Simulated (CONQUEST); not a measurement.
Crystal: NbRu3.

```
Ru Nb
1.0
     3.88511    0.00000    0.00000
     0.00000    3.88511    0.00000
     0.00000    0.00000    3.88511
Ru Nb
3 1
Direct
  0.50000 0.00000 0.50000
  0.00000 0.50000 0.50000
  0.50000 0.50000 0.00000
  0.00000 0.00000 0.00000
```

The cell comes from a database or a generator and needn't be the stable form of this composition.

```yaml
Program: CONQUEST 1.3
Task: single point
Functional: PBE
Potentials_or_basis: PseudoDojo NC PBE, DZP, grid cutoff 120 Ha
k_mesh: 7 × 7 × 7
Occupations: fermi-dirac, width 0.05 eV
Spin: no spin polarisation
```

On this cell: pressure 5.4 GPa; largest force zero by symmetry; band gap on the k mesh none (metal or under the smearing width).

The same run follows on a disturbed copy (atoms moved at random, drawn with an rms of 0.05 Å):

```
Ru Nb
1.0
     3.88511    0.00000    0.00000
     0.00000    3.88511    0.00000
     0.00000    0.00000    3.88511
Ru Nb
3 1
Cartesian
  1.9360 3.8821 1.9503
  3.8441 1.9717 1.9221
  1.9018 1.9328 0.0230
  3.8733 3.7978 3.8800
```

Q: What changes?

A: The energy (extrapolated to zero smearing) moves by +16.7 meV/atom; pressure 5.9 GPa; largest force 0.955 eV/Å; band gap on the k mesh none (metal or under the smearing width).

Forces in eV/Å, atoms in the order of the input:
```
Ru  -0.230  0.200 -0.023
Ru   0.153 -0.819  0.340
Ru   0.189 -0.347 -0.274
Nb  -0.093  0.950 -0.032
```

Stress tensor (GPa, compression positive):
```
 5.89 -0.38  0.02
-0.38  5.80 -0.24
 0.02 -0.24  5.91
```

Caveats: the basis of atomic orbitals isn't converged, which shifts pressures, moduli and gaps.

Of two timed runs behind this (PBE single point), the shorter took 2.6 min of wall time and the longer 3.9 min, on one thread of Intel Xeon Platinum 8488C (Sapphire Rapids). Launch command: `OMP_NUM_THREADS=1 Conquest`. The hosts were shared, so the times are rough.
